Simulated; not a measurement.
Runs of the program on BaAlSiH. The structure is trigonal, space group P3m1 (No. 156). The conventional cell has a = 4.334 Å, b = 4.334 Å, c = 5.263 Å, α = 90.00°, β = 90.00°, γ = 120.00°. Ba (site symmetry 3m) is surrounded by 3 H at 2.60 Å. Si (site symmetry 3m) has 3 Al at 2.54 Å as nearest neighbours. Al (site symmetry 3m) is surrounded by 1 H at 1.74 Å. H (site symmetry 3m) is surrounded by 1 Al at 1.74 Å. The cell comes from a database or a generator and needn't be the stable form of this composition.

```tsv
cell	target pressure (GPa)	gap on the mesh (eV)	pressure (GPa)	largest force (eV/Å)
relaxed to 10 GPa	10	(b)	10.0	0.01
relaxed to 2 GPa	2	0.81	2.0	-
relaxed	0	0.84	0.0	0.01
relaxed to 5 GPa	5	0.75	5.0	-
relaxed to 30 GPa	30	(a)	30.0	-
```

Alike in all rows: task relaxation of cell and atoms; level PBE; potentials or basis built-in PAW; no spin polarisation; k mesh 7 × 7 × 5; cutoff (eV) 420; smearing fermi-dirac 0.05 eV.

Task: Fill in the values left out.

Result: (a) 0.06; (b) 0.69.

Caveats: odd divisions of the mesh miss points on the zone boundary, where band edges often lie, so the gap on the mesh can be too wide; the plane-wave basis is chosen anew once the cell has moved, so the energies of steps on either side of that aren't comparable; spin-orbit coupling is left out, which moves the levels of the heavy elements.

A k mesh can miss the band edges, and the runs leave out spin-orbit coupling on Ba.

Run times: 5 timed runs behind this (PBE cell relaxation; inputs of 4 atoms) took 19 to 38 s of wall time each (median 24 s), on 2 threads of Arm Neoverse V1. Launch command: `dft run input.yaml --threads 2 --pin off --max-ram 5632MiB --backend cpu --events-out ev --progress --plain --runs-dir out`. The hosts were shared with other jobs. The program was a development build.
